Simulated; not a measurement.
Na4BeAlSi4ClO12, one structure, two calculations

Cell: an entry of the Crystallography Open Database (COD), ions relaxed with PBE at fixed cell.

```cif
data_Na4BeAlSi4ClO12
_symmetry_space_group_name_H-M 'I-4'
_symmetry_Int_Tables_number 82
_cell_length_a 8.6400
_cell_length_b 8.6400
_cell_length_c 8.8730
_cell_angle_alpha 90.000
_cell_angle_beta 90.000
_cell_angle_gamma 90.000
loop_
_atom_site_label
_atom_site_type_symbol
_atom_site_symmetry_multiplicity
_atom_site_Wyckoff_symbol
_atom_site_fract_x
_atom_site_fract_y
_atom_site_fract_z
Na Na 8 g 0.1519 0.1960 0.1795
Be Be 2 c 0.0000 0.5000 0.2500
Al Al 2 d 0.5000 0.0000 0.2500
Si Si 8 g 0.0142 0.2538 0.4958
Cl Cl 2 a 0.0000 0.0000 0.0000
O12 O 8 g 0.1509 0.1327 0.4379
O16 O 8 g 0.3476 0.0412 0.6495
O20 O 8 g 0.4185 0.1470 0.1372
```

One atom of each set is listed; the run and its k-mesh use a cell of 23 atoms with edges of 7.55, 7.55, 7.55 Å.

First run. Method: Kohn–Sham DFT, PBE, plane waves and PAW, scalar-relativistic, 420 eV cutoff, Γ-centred 4×4×4 k-points, Fermi–Dirac smearing 0.02 eV.

```json
{"site": "Na", "V_zz (10²¹ V/m²)": "-0.58", "η": "0.23"}
{"site": "Be", "V_zz (10²¹ V/m²)": "-0.031", "η": "0.00"}
{"site": "Al", "V_zz (10²¹ V/m²)": "-0.41", "η": "0.00"}
{"site": "Si", "V_zz (10²¹ V/m²)": "-2.95", "η": "0.70"}
{"site": "Cl", "V_zz (10²¹ V/m²)": "0.44", "η": "0.00"}
{"site": "O12", "V_zz (10²¹ V/m²)": "8.33", "η": "0.28"}
{"site": "O16", "V_zz (10²¹ V/m²)": "5.97", "η": "0.11"}
{"site": "O20", "V_zz (10²¹ V/m²)": "6.32", "η": "0.46"}
```

Second run. The same atoms and settings, except that the functional is r2SCAN and the cutoff is 500 eV.

Problem. Given the first result, estimate the second.

Solution. 

| site | V_zz | η | change of V_zz |
| --- | --- | --- | --- |
| Na | -0.61 | 0.25 | -0.03 |
| Be | -0.025 | 0.00 | +0.01 |
| Al | -0.37 | 0.00 | +0.04 |
| Si | -3.01 | 0.68 | -0.06 |
| Cl | 0.41 | 0.00 | -0.03 |
| O12 | 8.22 | 0.27 | -0.11 |
| O16 | 5.79 | 0.12 | -0.18 |
| O20 | 6.17 | 0.44 | -0.15 |

The largest change of V_zz is on O16, from 5.97 to 5.79. In per cent, |V_zz| changes by +4 on Na, +2 on Si, -3 to -1 on O (all sites that start above 0.5).

For the second run: The largest force is 0.4 eV/Å, so the atoms aren't at the calculated equilibrium and relaxing them would move these values. With these PAW files V_zz is typically within 2 to 3 % of all-electron values, but misses above 10 % occur on Al.

Of two timed runs behind this (inputs of 23 atoms), the shorter took 56 s of wall time and the longer 98 s, on one thread of AMD EPYC 9R14 (Zen 4). Launch command: `dft run input.yaml --threads 1 --pin off --max-ram 3072MiB --backend cpu --events-out ev --progress --plain --runs-dir out`. The hosts were shared, and the program was a development build.
